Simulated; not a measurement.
Take a crystal in which F has been replaced by Br on all its sites, with the cell rescaled by a rough guess (in some cases also distorted within its space group) and nothing relaxed:

```xyz
4
Lattice="3.8127 0.0000 0.0000 -1.9063 3.3019 0.0000 0.0000 0.0000 5.6406" Properties=species:S:1:pos:R:3 pbc="T T T"
Li    0.0000    2.2012    2.0795
Li    1.9063    1.1006    4.8998
Br    0.0000    2.2012    5.6762
Br    1.9063    1.1006    2.8560
```

Theory: DFT PBE, scalar-relativistic, plane waves, PAW.

Cutoff 420 eV; k points 9×9×4 on the computed 4-atom cell (Γ-centred); Gaussian smearing, width 0.02 eV; no spin polarisation.

(1) What pressure does the cell carry?

(2) Is it a metal on this mesh?

(3) What is its energy against the elements in their standard states?

An odd mesh misses points on the zone edge, so a gap read on it can be too wide.

Answers

(1) The pressure is 17.6 GPa (positive in compression), so the cell would expand.

(2) No: the gap is 5.90 eV, the least direct gap 5.90 eV.

(3) -1.198 eV/atom at this unrelaxed geometry, with the elements in the same functional.

This wurtzite form isn't the usual stable structure of the compound.

Cost: 3 timed runs behind this took 3.3 to 11 s of wall time each, on one thread (processor not recorded). Of these: PBE single point, 4.1 s. The program was a development build.
